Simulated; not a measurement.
GaAs, DFT, PBE, all-electron LAPW, scalar-relativistic, run on 1 thread of Arm Neoverse V1 on a shared host.

The cell is COD entry 9008845, as deposited and not checked against the literature; nothing was relaxed. The listed cell was then made from it by scaling, straining or moving an atom.

Command: `dft run input.yaml --threads 1 --pin off --max-ram 2048MiB --backend cpu --events-out ev --progress --plain --runs-dir out`

```yaml
crystal:
  lattice:
    - [0.0, 2.8548404342, 2.8548404342]
    - [2.8548404342, 0.0, 2.8548404342]
    - [2.8548404342, 2.8548404342, 0.0]
  atoms:
    - { symbol: Ga, position: [0.0, 0.0, 0.0] }
    - { symbol: As, position: [0.75, 0.75, 0.75] }
kpoints:
  mp_grid: { grid: [11, 11, 11] }
scf:
  occupations: { method: fermi_dirac, width: 0.05 }
hamiltonian:
  xc: pbe
  pseudopotentials: { kind: all_electron, lapw: { basis_error: 0.0005 } }
output:
  forces: true
  stress: true
  eigenvalues: true
```

(1) How large is the problem that the program sets up?

(2) About how long does it take, and how much memory does it use?

(3) And the same cell and mesh by PAW with the default files, asked for forces, stress, eigenvalues, efg, on the same hardware?

Results:

(1) 56 irreducible k-points, 645 plane waves at Γ, 27 bands.

(2) 36 s of wall time for 7 SCF iterations, with a peak of 0.39 GiB. Times on shared machines scatter by tens of per cent.

(3) 6 s, peak memory 0.39 GiB.
